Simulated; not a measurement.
**AlN (P6_3mc): Y in place of Al**

Aim: put Y in place of Al into a supercell of AlN (P6_3mc) with 36 atoms, relax the atoms and find what it costs and how the neighbours respond.

Program: an electronic-structure code. Level of theory: DFT PBEsol, scalar-relativistic, plane waves, PAW. These are calculated values, not measurements.

2 further runs of the same task are left out: 2 set aside as unsound or not needed.

## (1) The structure to begin with

The cell holds 36 atoms (Al17N18Y): a = 7.343 Å, b = 7.343 Å, c = 7.343 Å, α = 79.00°, β = 79.00°, γ = 79.00°.

The coordinates of this cell stand in the input of its own run.

The host was relaxed before at PBEsol: a = 3.114 Å, b = 3.114 Å, c = 4.984 Å, α = 90.00°, β = 90.00°, γ = 120.00° (conventional cell), 10.461 Å³/atom.

Places, in fractions of the supercell: Y in place of Al at (0.056, 0.389, 0.056). The start keeps the symmetry of the ideal site.

Earlier runs gave the host's free energy in this supercell, -16307.239 eV, its gap, 4.09 eV.

## (2) Charge 0, atoms relaxed

File input.yaml:

```yaml
crystal:
  lattice:
    - [4.6706711409, 2.6966132405, -4.9836450386]
    - [0.0, -5.393226481, -4.9836450386]
    - [-4.6706711409, 2.6966132405, -4.9836450386]
  atoms:
    - { symbol: "Y", position: [0.0558815908, 0.3892149242, 0.0558815908] }
    - { symbol: Al, position: [0.0558815908, 0.0558815908, 0.3892149242] }
    - { symbol: Al, position: [0.3892149242, 0.3892149242, 0.7225482575] }
    - { symbol: Al, position: [0.7225482575, 0.3892149242, 0.3892149242] }
    - { symbol: Al, position: [0.3892149242, 0.0558815908, 0.0558815908] }
    - { symbol: Al, position: [0.0558815908, 0.7225482575, 0.7225482575] }
    - { symbol: Al, position: [0.3892149242, 0.7225482575, 0.3892149242] }
    - { symbol: Al, position: [0.7225482575, 0.0558815908, 0.7225482575] }
    - { symbol: Al, position: [0.7225482575, 0.7225482575, 0.0558815908] }
    - { symbol: Al, position: [0.7781038131, 0.1114371464, 0.1114371464] }
    - { symbol: Al, position: [0.7781038131, 0.7781038131, 0.4447704797] }
    - { symbol: Al, position: [0.1114371464, 0.1114371464, 0.7781038131] }
    - { symbol: Al, position: [0.4447704797, 0.1114371464, 0.4447704797] }
    - { symbol: Al, position: [0.1114371464, 0.7781038131, 0.1114371464] }
    - { symbol: Al, position: [0.7781038131, 0.4447704797, 0.7781038131] }
    - { symbol: Al, position: [0.1114371464, 0.4447704797, 0.4447704797] }
    - { symbol: Al, position: [0.4447704797, 0.7781038131, 0.7781038131] }
    - { symbol: Al, position: [0.4447704797, 0.4447704797, 0.1114371464] }
    - { symbol: "N", position: [0.9285628536, 0.2618961869, 0.9285628536] }
    - { symbol: "N", position: [0.9285628536, 0.9285628536, 0.2618961869] }
    - { symbol: "N", position: [0.2618961869, 0.2618961869, 0.5952295203] }
    - { symbol: "N", position: [0.5952295203, 0.2618961869, 0.2618961869] }
    - { symbol: "N", position: [0.2618961869, 0.9285628536, 0.9285628536] }
    - { symbol: "N", position: [0.9285628536, 0.5952295203, 0.5952295203] }
    - { symbol: "N", position: [0.2618961869, 0.5952295203, 0.2618961869] }
    - { symbol: "N", position: [0.5952295203, 0.9285628536, 0.5952295203] }
    - { symbol: "N", position: [0.5952295203, 0.5952295203, 0.9285628536] }
    - { symbol: "N", position: [0.9841184092, 0.3174517425, 0.3174517425] }
    - { symbol: "N", position: [0.9841184092, 0.9841184092, 0.6507850758] }
    - { symbol: "N", position: [0.3174517425, 0.3174517425, 0.9841184092] }
    - { symbol: "N", position: [0.6507850758, 0.3174517425, 0.6507850758] }
    - { symbol: "N", position: [0.3174517425, 0.9841184092, 0.3174517425] }
    - { symbol: "N", position: [0.9841184092, 0.6507850758, 0.9841184092] }
    - { symbol: "N", position: [0.3174517425, 0.6507850758, 0.6507850758] }
    - { symbol: "N", position: [0.6507850758, 0.9841184092, 0.9841184092] }
    - { symbol: "N", position: [0.6507850758, 0.6507850758, 0.3174517425] }
  host:
    lattice:
      - [3.1137807606, 0.0, 0.0]
      - [-1.5568903803, 2.6966132405, 0.0]
      - [0.0, 0.0, 4.9836450386]
    atoms:
      - { symbol: Al, position: [0.6666666667, 0.3333333333, 0.4990218942] }
      - { symbol: Al, position: [0.3333333333, 0.6666666667, 0.9990218942] }
      - { symbol: "N", position: [0.6666666667, 0.3333333333, 0.8809781058] }
      - { symbol: "N", position: [0.3333333333, 0.6666666667, 0.3809781058] }
basis:
  ecutwfc: 420
  xc_grid: 2
kpoints:
  mp_grid: { grid: [2, 2, 2], shift: [0.5, 0.5, 0.5] }
hamiltonian:
  xc: pbesol
scf:
  occupations: { method: gaussian, width: 0.02 }
output:
  forces: true
  stress: false
  eigenvalues: true
  charged_corrections: { defect_position: [0.05588159, 0.38921492, 0.05588159] }
relax:
  adjacent_minimum: "off"
  f_tol: 0.03
  max_steps: 40
```

Started as:

```bash
> dft run input.yaml --threads 8 --pin off --max-ram 16384MiB --backend cpu --events-out ev --progress --plain --runs-dir out
```

Standard output:

```text
Warning: RAYON_NUM_THREADS=8 ignored (pool sized by the plan → 8); use --threads N
Engine: dft, aarch64-unknown-linux-gnu
Pseudopotentials: kind: paw
Pseudopotential: Y, paw, valence charge 11, recommended cutoff 420 eV (normal), Y.paw
Pseudopotential: Al, paw, valence charge 3, recommended cutoff 420 eV (normal), Al.paw
Pseudopotential: N, paw, valence charge 5, recommended cutoff 420 eV (normal), N.paw
Functional definition: PBEsol
  exchange = pbesol_x
  correlation = pbesol_c
Crystal: 36 atoms, lattice volume = 376.614 Å³
Basis set: ecut = 420 eV, 7361 PW (Γ), exchange–correlation on 100×100×100 points (8 copies of the dense FFT grid, shifted against one another)
Bands: 112, of which v1, the nominal top of the filled ones, is band 76 counted from 1 (75 counted from 0)
Symmetry: 6 space group operations
Space group: R3m (ITA 160), of the structure as read, at distance tolerance 7.2e-5 Å
k-points: 2 of 8 (time reversal used)
Non-local potential: Y, projectors of the file, l = 0: 3, l = 1: 2, l = 2: 2, l = 3: 1
Non-local potential: Al, projectors of the file, l = 0: 2, l = 1: 2, l = 2: 1
Non-local potential: N, projectors of the file, l = 0: 2, l = 1: 2, l = 2: 1
PAW form: soft (Blöchl's): semilocal exchange-correlation on the pseudo side does not see the compensation charge
PAW frozen core: Y, regenerated for the run's functional, and the local potential with it (the file was generated under x = pbe(κ = 0.804, μ = 0.2195149727645171), c = pbe(β = 0.06672455060314922))
PAW frozen core: Al, regenerated for the run's functional, and the local potential with it (the file was generated under x = pbe(κ = 0.804, μ = 0.2195149727645171), c = pbe(β = 0.06672455060314922))
PAW frozen core: N, regenerated for the run's functional, and the local potential with it (the file was generated under x = pbe(κ = 0.804, μ = 0.2195149727645171), c = pbe(β = 0.06672455060314922))
PAW one-centre angular grid: Y, 590 points (default); XC on 64 Gauss nodes
PAW one-centre angular grid: Al, 110 points (default); XC on 64 Gauss nodes
PAW one-centre angular grid: N, 110 points (default); XC on 64 Gauss nodes
Initial density: superposition of atomic densities (neutral atoms: chi_scale 0, normalization atom), corrected by the library's trained network
Initial wavefunctions: pseudopotential atomic-orbital guess
Functional: x = pbesol(κ = 0.804, μ = 0.12345679012345678), c = pbesol(β = 0.046)
SCF iter   1: F=—  HF=-19572.889277 eV  |F-HF|=—  |Δ(HF+E_count)|=         —  Δρ=1.13e-2  dr2=5.01e-1  ethr=1.77e-3  ⟨swp⟩=6.5  Hψ=988  notcnv=0  defer=36
preconditioner: auto → Resta (q_TF=auto, 2.345 Å⁻¹)  ε∞=4.1  [insulator: Δε(μ)=4.547 eV  Ē_g=13.251 eV  σ=0.020 eV  W_gap=1.00  n_scr=92 (ndim 8)  ℏωp=23.4 eV  f_vac=0.000  D(μ)=0.00/eV (n_scr^D=0)  ε∞_Penn≈4.1]
SCF iter   2: F=—  HF=-19572.743668 eV  |F-HF|=—  |Δ(HF+E_count)|=   1.46e-1  Δρ=2.10e-3  dr2=1.32e-2  ethr=3.29e-4  ⟨swp⟩=2.5  Hψ=351  notcnv=0  defer=59
SCF iter   3: F=—  HF=-19572.742549 eV  |F-HF|=—  |Δ(HF+E_count)|=   1.12e-3  Δρ=1.11e-3  dr2=3.63e-3  ethr=8.71e-6  ⟨swp⟩=2.0  Hψ=315  notcnv=0  defer=59
SCF iter   4: F=—  HF=-19572.742392 eV  |F-HF|=—  |Δ(HF+E_count)|=   1.58e-4  Δρ=2.56e-4  dr2=2.62e-4  ethr=2.39e-6  ⟨swp⟩=3.0  Hψ=317  notcnv=0  defer=59
SCF iter   5: F=—  HF=-19572.742358 eV  |F-HF|=—  |Δ(HF+E_count)|=   3.35e-5  Δρ=9.08e-5  dr2=2.59e-5  ethr=1.73e-7  ⟨swp⟩=2.0  Hψ=281  notcnv=0  defer=59
SCF iter   6: F=-19572.742362 eV  HF=-19572.742362 eV  |F-HF|=2.45e-7  |Δ(HF+E_count)|=   4.21e-6  Δρ=2.10e-5  dr2=1.66e-6  ethr=1.48e-8  ⟨swp⟩=15.5  Hψ=1225  notcnv=0
SCF 1 converged in 6 iterations: F = -19572.742362 eV  dr2 = 1.66e-6
relax step   1: F+E_penalty+E_count = -19572.74236248 eV  Δ(F+E_penalty+E_count) = +0.000e0 eV  max|allowed force component| = 7.528e0 eV/Å  Δτ_max = 0.0000 Å  (6 SCF iters, dr2 threshold 2.25e-5 eV, accepted)
Initial density: handed on by an earlier stage of this run
Initial wavefunctions: those handed on with the density
iter 1 solved again at ethr=1.19e-3 eV; its pass at ethr=3.10e-3 eV (dr2=1.81e0 eV) is discarded
SCF iter   1: F=—  HF=-19576.616860 eV  |F-HF|=—  |Δ(HF+E_count)|=         —  Δρ=1.59e-2  dr2=1.83e0  ethr=1.19e-3  ⟨swp⟩=1.0  Hψ=813  notcnv=0  defer=50
preconditioner: auto → Resta (q_TF=auto, 2.345 Å⁻¹)  ε∞=4.1  [insulator: Δε(μ)=4.638 eV  Ē_g=13.344 eV  σ=0.020 eV  W_gap=1.00  n_scr=92 (ndim 8)  ℏωp=23.4 eV  f_vac=0.000  D(μ)=0.00/eV (n_scr^D=0)  ε∞_Penn≈4.1]
SCF iter   2: F=—  HF=-19576.131561 eV  |F-HF|=—  |Δ(HF+E_count)|=   4.85e-1  Δρ=6.93e-3  dr2=2.97e-1  ethr=1.19e-3  ⟨swp⟩=3.0  Hψ=252  notcnv=0  defer=50
SCF iter   3: F=—  HF=-19576.043942 eV  |F-HF|=—  |Δ(HF+E_count)|=   8.76e-2  Δρ=2.08e-3  dr2=1.55e-2  ethr=1.95e-4  ⟨swp⟩=3.0  Hψ=316  notcnv=0  defer=55
SCF iter   4: F=—  HF=-19576.041280 eV  |F-HF|=—  |Δ(HF+E_count)|=   2.66e-3  Δρ=6.44e-4  dr2=1.58e-3  ethr=1.02e-5  ⟨swp⟩=3.0  Hψ=418  notcnv=0  defer=57
SCF iter   5: F=—  HF=-19576.041065 eV  |F-HF|=—  |Δ(HF+E_count)|=   2.15e-4  Δρ=2.48e-4  dr2=2.61e-4  ethr=1.04e-6  ⟨swp⟩=2.0  Hψ=313  notcnv=0  defer=57
SCF iter   6: F=-19576.041004 eV  HF=-19576.041010 eV  |F-HF|=5.54e-6  |Δ(HF+E_count)|=   5.56e-5  Δρ=6.10e-5  dr2=1.52e-5  ethr=6.58e-8  ⟨swp⟩=13.5  Hψ=1391  notcnv=0
SCF 2 converged in 6 iterations: F = -19576.041004 eV  dr2 = 1.52e-5
relax step   2: F+E_penalty+E_count = -19576.04100427 eV  Δ(F+E_penalty+E_count) = -3.299e0 eV  max|allowed force component| = 1.409e0 eV/Å  Δτ_max = 0.1923 Å  (6 SCF iters, dr2 threshold 1.00e-4 eV, accepted)
iter 1 solved again at ethr=7.77e-4 eV; its pass at ethr=3.10e-3 eV (dr2=1.18e0 eV) is discarded
SCF iter   1: F=—  HF=-19576.246021 eV  |F-HF|=—  |Δ(HF+E_count)|=         —  Δρ=1.46e-2  dr2=1.20e0  ethr=7.77e-4  ⟨swp⟩=1.0  Hψ=801  notcnv=0  defer=53
preconditioner: auto → Resta (q_TF=auto, 2.345 Å⁻¹)  ε∞=4.1  [insulator: Δε(μ)=4.857 eV  Ē_g=13.347 eV  σ=0.020 eV  W_gap=1.00  n_scr=92 (ndim 8)  ℏωp=23.4 eV  f_vac=0.000  D(μ)=0.00/eV (n_scr^D=0)  ε∞_Penn≈4.1]
SCF iter   2: F=—  HF=-19575.917656 eV  |F-HF|=—  |Δ(HF+E_count)|=   3.28e-1  Δρ=5.67e-3  dr2=1.96e-1  ethr=7.77e-4  ⟨swp⟩=3.0  Hψ=258  notcnv=0  defer=53
SCF iter   3: F=—  HF=-19575.856609 eV  |F-HF|=—  |Δ(HF+E_count)|=   6.10e-2  Δρ=2.42e-3  dr2=2.49e-2  ethr=1.29e-4  ⟨swp⟩=3.0  Hψ=302  notcnv=0  defer=58
SCF iter   4: F=—  HF=-19575.850751 eV  |F-HF|=—  |Δ(HF+E_count)|=   5.86e-3  Δρ=6.10e-4  dr2=1.46e-3  ethr=1.64e-5  ⟨swp⟩=2.0  Hψ=343  notcnv=0  defer=58
SCF iter   5: F=—  HF=-19575.850532 eV  |F-HF|=—  |Δ(HF+E_count)|=   2.19e-4  Δρ=2.61e-4  dr2=2.51e-4  ethr=9.61e-7  ⟨swp⟩=2.0  Hψ=316  notcnv=0  defer=58
SCF iter   6: F=-19575.850471 eV  HF=-19575.850477 eV  |F-HF|=5.75e-6  |Δ(HF+E_count)|=   5.52e-5  Δρ=6.14e-5  dr2=1.42e-5  ethr=6.58e-8  ⟨swp⟩=13.5  Hψ=1369  notcnv=0
SCF 3 converged in 6 iterations: F = -19575.850471 eV  dr2 = 1.42e-5
relax step   3: F+E_penalty+E_count = -19575.85047142 eV  Δ(F+E_penalty+E_count) = +1.905e-1 eV  max|allowed force component| = 1.211e0 eV/Å  Δτ_max = 0.1289 Å  (6 SCF iters, dr2 threshold 1.00e-4 eV, rejected (line search))
iter 1 solved again at ethr=2.58e-4 eV; its pass at ethr=3.10e-3 eV (dr2=3.92e-1 eV) is discarded
SCF iter   1: F=—  HF=-19576.442618 eV  |F-HF|=—  |Δ(HF+E_count)|=         —  Δρ=8.77e-3  dr2=3.95e-1  ethr=2.58e-4  ⟨swp⟩=1.0  Hψ=763  notcnv=0  defer=57
preconditioner: auto → Resta (q_TF=auto, 2.345 Å⁻¹)  ε∞=4.1  [insulator: Δε(μ)=4.582 eV  Ē_g=13.317 eV  σ=0.020 eV  W_gap=1.00  n_scr=92 (ndim 8)  ℏωp=23.4 eV  f_vac=0.000  D(μ)=0.00/eV (n_scr^D=0)  ε∞_Penn≈4.1]
SCF iter   2: F=—  HF=-19576.335515 eV  |F-HF|=—  |Δ(HF+E_count)|=   1.07e-1  Δρ=3.38e-3  dr2=6.33e-2  ethr=2.58e-4  ⟨swp⟩=3.0  Hψ=292  notcnv=0  defer=57
SCF iter   3: F=—  HF=-19576.316371 eV  |F-HF|=—  |Δ(HF+E_count)|=   1.91e-2  Δρ=1.51e-3  dr2=9.73e-3  ethr=4.17e-5  ⟨swp⟩=3.0  Hψ=302  notcnv=0  defer=57
SCF iter   4: F=—  HF=-19576.313887 eV  |F-HF|=—  |Δ(HF+E_count)|=   2.48e-3  Δρ=3.57e-4  dr2=5.23e-4  ethr=6.40e-6  ⟨swp⟩=2.0  Hψ=302  notcnv=0  defer=57
SCF iter   5: F=—  HF=-19576.313798 eV  |F-HF|=—  |Δ(HF+E_count)|=   8.90e-5  Δρ=1.03e-4  dr2=4.22e-5  ethr=3.44e-7  ⟨swp⟩=3.0  Hψ=354  notcnv=0  defer=57
SCF iter   6: F=—  HF=-19576.314488 eV  |F-HF|=—  |Δ(HF+E_count)|=   6.90e-4  Δρ=3.42e-5  dr2=3.91e-6  ethr=2.78e-8  ⟨swp⟩=2.0  Hψ=348  notcnv=0  defer=57
SCF iter   7: F=—  HF=-19576.314487 eV  |F-HF|=—  |Δ(HF+E_count)|=   4.31e-7  Δρ=6.37e-6  dr2=1.77e-7  ethr=2.57e-9  ⟨swp⟩=2.0  Hψ=299  notcnv=0  defer=57
SCF iter   8: F=-19576.314487 eV  HF=-19576.314487 eV  |F-HF|=1.61e-8  |Δ(HF+E_count)|=   2.12e-9  Δρ=2.71e-6  dr2=2.50e-8  ethr=6.58e-11  ⟨swp⟩=14.5  Hψ=1097  notcnv=0
SCF 4 converged in 8 iterations: F = -19576.314487 eV  dr2 = 2.50e-8
relax step   4: F+E_penalty+E_count = -19576.31448739 eV  Δ(F+E_penalty+E_count) = -2.735e-1 eV  max|allowed force component| = 1.185e-1 eV/Å  Δτ_max = 0.0643 Å  (8 SCF iters, accepted)
SCF iter   1: F=—  HF=-19576.316896 eV  |F-HF|=—  |Δ(HF+E_count)|=         —  Δρ=7.95e-4  dr2=3.08e-3  ethr=2.03e-5  ⟨swp⟩=3.0  Hψ=423  notcnv=0  defer=57
preconditioner: auto → Resta (q_TF=auto, 2.345 Å⁻¹)  ε∞=4.1  [insulator: Δε(μ)=4.623 eV  Ē_g=13.316 eV  σ=0.020 eV  W_gap=1.00  n_scr=92 (ndim 8)  ℏωp=23.4 eV  f_vac=0.000  D(μ)=0.00/eV (n_scr^D=0)  ε∞_Penn≈4.1]
SCF iter   2: F=—  HF=-19576.316149 eV  |F-HF|=—  |Δ(HF+E_count)|=   7.47e-4  Δρ=3.18e-4  dr2=3.97e-4  ethr=2.02e-6  ⟨swp⟩=2.5  Hψ=344  notcnv=0  defer=57
```

(Part 1 of 2 ends here.)

Cost: 4 of the runs behind this (inputs of 4 to 36 atoms) needed 1.1 to 14 s of wall time each, on 8 threads of Arm Neoverse V1. Among them: PBEsol single point (36 atoms), 1.4 s; PBEsol cell relaxation (4 atoms), 2.6 s; PBEsol relaxation (36 atoms), 14 s. Each time covers all that its run computed. The machines were shared, and the program was a development build.
